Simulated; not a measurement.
## Structure relaxation of Rb2Te

All numbers below come from DFT PBE, scalar-relativistic, plane waves, PAW.

The start is a database structure of Rb2Te, space group Pnma (No. 62).

Input of the last, converged step (default PAW datasets):

```yaml
crystal:
  lattice:
    - [9.2126498555, 0.0, 0.0]
    - [0.0, 5.6202182104, 0.0]
    - [0.0, 0.0, 11.0962589412]
  atoms:
    - { symbol: Rb, position: [0.473916399, 0.75, 0.3290451704] }
    - { symbol: Rb, position: [0.526083601, 0.25, 0.6709548296] }
    - { symbol: Rb, position: [0.973916399, 0.75, 0.1709548296] }
    - { symbol: Rb, position: [0.026083601, 0.25, 0.8290451704] }
    - { symbol: Rb, position: [0.3533786797, 0.75, 0.9282896094] }
    - { symbol: Rb, position: [0.6466213203, 0.25, 0.0717103906] }
    - { symbol: Rb, position: [0.8533786797, 0.75, 0.5717103906] }
    - { symbol: Rb, position: [0.1466213203, 0.25, 0.4282896094] }
    - { symbol: Te, position: [0.2504481875, 0.75, 0.6151551165] }
    - { symbol: Te, position: [0.7495518125, 0.25, 0.3848448835] }
    - { symbol: Te, position: [0.7504481875, 0.75, 0.8848448835] }
    - { symbol: Te, position: [0.2495518125, 0.25, 0.1151551165] }
basis:
  ecutwfc: 420
kpoints:
  mp_grid: { grid: [4, 6, 4] }
hamiltonian:
  xc: pbe
scf:
  occupations: { method: gaussian, width: 0.02 }
output:
  forces: true
  stress: true
  eigenvalues: true
relax:
  adjacent_minimum: "off"
  f_tol: 0.01
  max_steps: 80
  cell: { stress_tol: 0.05 }
```

Launched as:

```bash
dft run input.yaml --threads 1 --pin off --max-ram 2560MiB --backend cpu --events-out ev --progress --plain --runs-dir out
```

It took 3.8 min on 1 thread of Arm Neoverse V1, with other jobs on the host, peak memory 1.3 GiB.

The program printed at the end:

```
SCF converged after 5 iterations
Free energy (F): -54070.525766 eV
Harris-Foulkes:  -54070.525766 eV  (|F-HF|=1.46e-11)
Internal energy: -54070.525766 eV  (E = F + TS)
E sigma→0 (E₀):  -54070.525766 eV
Fermi energy:    4.400906 eV
--- Per-component energies (eV) ---
  E_band       = -1914.314851
  E_kinetic    = 2263.663363
  E_local      = -11516.402689  (includes V_loc(G=0)·N_el)
  E_nonlocal   = 146.114234
  E_hartree    = 5264.067303
  E_xc         = -1544.424638
  E_vxc        = -1515.305577  (∫ρ·V_xc dr)
  E_paw        = -39596.058908  (= ΣΔE_a)
  E_vpaw       = -1820.517837  (= ΣTr[D̂ρ^β])
  E_aug_tail   = -0.000765  (compensation charges beyond the density's cutoff)
  E_ewald      = -9087.483665
  E_smearing   =  0.000000  (= −TS)
  E_closure    =  0.000000  (closes the sum)
  Σ components = -54070.525766   (vs F -54070.525766, Δ=0.00e0)
--- Forces (eV/Å), atoms counted from 1 ---
  atom   1  Rb     0.00009440     0.00000000    -0.00107283
  atom   2  Rb    -0.00009440     0.00000000     0.00107283
  atom   3  Rb     0.00009440     0.00000000     0.00107283
  atom   4  Rb    -0.00009440     0.00000000    -0.00107283
  atom   5  Rb     0.00207470     0.00000000    -0.00017916
  atom   6  Rb    -0.00207470     0.00000000     0.00017916
  atom   7  Rb     0.00207470     0.00000000     0.00017916
  atom   8  Rb    -0.00207470     0.00000000    -0.00017916
  atom   9  Te     0.00307884     0.00000000    -0.00236744
  atom  10  Te    -0.00307884     0.00000000     0.00236744
  atom  11  Te     0.00307884     0.00000000     0.00236744
  atom  12  Te    -0.00307884     0.00000000    -0.00236744
  max |Σ_I F_I| component: 8.67e-19 eV/Å
--- Stress (GPa, compression-positive) ---
        0.011148       0.000000       0.000000
        0.000000      -0.016565       0.000000
        0.000000       0.000000      -0.006819
  P = ⅓ Tr σ = -0.0041 GPa (-0.041 kbar)
--- Relaxed structure (1 steps of the walk, 1 accepted, 1 SCFs on fresh bases) ---
  F+E_penalty+E_count = -54070.52576594 eV   max|allowed force component| = 3.079e-3 eV/Å   (the final SCF, on the basis selected at the relaxed cell)
  cell:  # Å, volume = 574.5321 Å³
    - [9.212650, 0.0, 0.0]
    - [0.0, 5.620218, 0.0]
    - [0.0, 0.0, 11.096259]
  atoms:
    - { symbol: Rb, position: [0.473916, 0.750000, 0.329045] }
    - { symbol: Rb, position: [0.526084, 0.250000, 0.670955] }
    - { symbol: Rb, position: [0.973916, 0.750000, 0.170955] }
    - { symbol: Rb, position: [0.026084, 0.250000, 0.829045] }
    - { symbol: Rb, position: [0.353379, 0.750000, 0.928290] }
    - { symbol: Rb, position: [0.646621, 0.250000, 0.071710] }
    - { symbol: Rb, position: [0.853379, 0.750000, 0.571710] }
    - { symbol: Rb, position: [0.146621, 0.250000, 0.428290] }
    - { symbol: Te, position: [0.250448, 0.750000, 0.615155] }
    - { symbol: Te, position: [0.749552, 0.250000, 0.384845] }
    - { symbol: Te, position: [0.750448, 0.750000, 0.884845] }
    - { symbol: Te, position: [0.249552, 0.250000, 0.115155] }
```

Absolute energies hang on the potentials; compare differences alone.

The result has space group Pnma (No. 62). Rb on Wyckoff site c (4 atoms of the primitive cell) is coordinated by 3 Te at 3.78–3.84 Å, 2 Te at 4.22 Å and 10 Rb at 4.27–4.93 Å; Rb on Wyckoff site c (4 atoms of the primitive cell) has 4 Te at 3.60–3.69 Å and 8 Rb at 4.21–4.58 Å; Te is coordinated by 7 Rb at 3.60–3.84 Å and 2 Rb at 4.22 Å.

Against the elements it lies at -0.991 eV/atom. Energies over the elements count from the elements' standard structures at the same level, with no empirical corrections.

Spin–orbit coupling is left out.

A structure relaxed within its symmetry needn't be a true minimum.